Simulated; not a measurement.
# ZrO$_{2}$: Ru on a Zr site

Level of theory: DFT PBE, scalar-relativistic, plane waves, PAW. Run with 420 eV cutoff, 2×2×2 k-mesh, Gaussian smearing of 0.01 eV, collinear spin.

Host crystal, relaxed:

```
CELL_PARAMETERS angstrom
0.00000 2.55791 2.55791
2.55791 0.00000 2.55791
2.55791 2.55791 0.00000
ATOMIC_POSITIONS crystal
Zr 0.00000 0.00000 0.00000
O 0.25000 0.25000 0.25000
O 0.75000 0.75000 0.75000
```

Supercell of 24 atoms, rows in host cell vectors: 0 0 -2; 0 -2 0; -2 0 0. Atoms relax at the host's cell from a start displaced at random by 0.05 Å near the defect, so other minima may exist. The cell is small, so energies carry finite-size errors of tenths of an eV. The host's Kohn–Sham gap is 3.32 eV. Atoms are taken from and returned to the elements' standard states. Charged cells are corrected for image charges with the computed static dielectric tensor (mean 48.3) and aligned with the host's potential at far atoms (alignment terms reach 0.17 eV; the program doubts the alignment in some charges, where it is up to 0.17 eV). No band-filling term is added, and the Fermi level counts from the host's valence band top.

Starting moments were lost in some runs.

Defect: Ru on a Zr site set at (0.000, 0.000, 0.000) of the host cell. Before relaxation its nearest neighbours are 8 O at 2.21 Å.

```json
{"charge": "+1", "E_f at the valence band top (eV)": "7.01", "over the neutral state (eV)": "-0.97", "moment (μB)": "1.00", "largest move (Å)": "0.34", "atoms near the site": "1 O at 1.90 Å, 3 O at 1.91 Å, 1 O at 2.44 Å, 2 O at 2.45 Å, 1 O at 2.47 Å"}
{"charge": "0", "E_f at the valence band top (eV)": "7.97", "over the neutral state (eV)": "0.00", "moment (μB)": "0.00", "largest move (Å)": "0.30", "atoms near the site": "4 O at 1.96 Å, 1 O at 2.45 Å, 1 O at 2.46 Å, 2 O at 2.47 Å"}
{"charge": "-1", "E_f at the valence band top (eV)": "10.19", "over the neutral state (eV)": "2.22", "moment (μB)": "1.00", "largest move (Å)": "0.48", "atoms near the site": "1 O at 2.00 Å, 1 O at 2.02 Å, 2 O at 2.10 Å, 2 O at 2.16 Å, 1 O at 2.82 Å, 1 O at 2.86 Å"}
```

Among the charges computed the stable one is +1 at the valence band top, changing to 0 at 0.97 eV, changing to -1 at 2.22 eV.

Time and hardware: 7 of the runs behind this (inputs of 2 to 24 atoms) took 0.93 s to 3.7 min of wall time each (median 39 s), on 1 to 4 threads of Intel Xeon 6975P-C (Granite Rapids) or Intel Xeon Platinum 8488C (Sapphire Rapids), where recorded. Of these: PBE single point, 0.93 s on 4 threads; PBE relaxation (3 runs), 2.1 to 3.7 min each on 4 threads. Launch command of the longest: `dft run input.yaml --threads 4 --pin off --max-ram 10240MiB --backend cpu --events-out ev --progress --plain --runs-dir out`. This isn't a like-for-like benchmark. Some machines were shared with other jobs. The program was a development build.
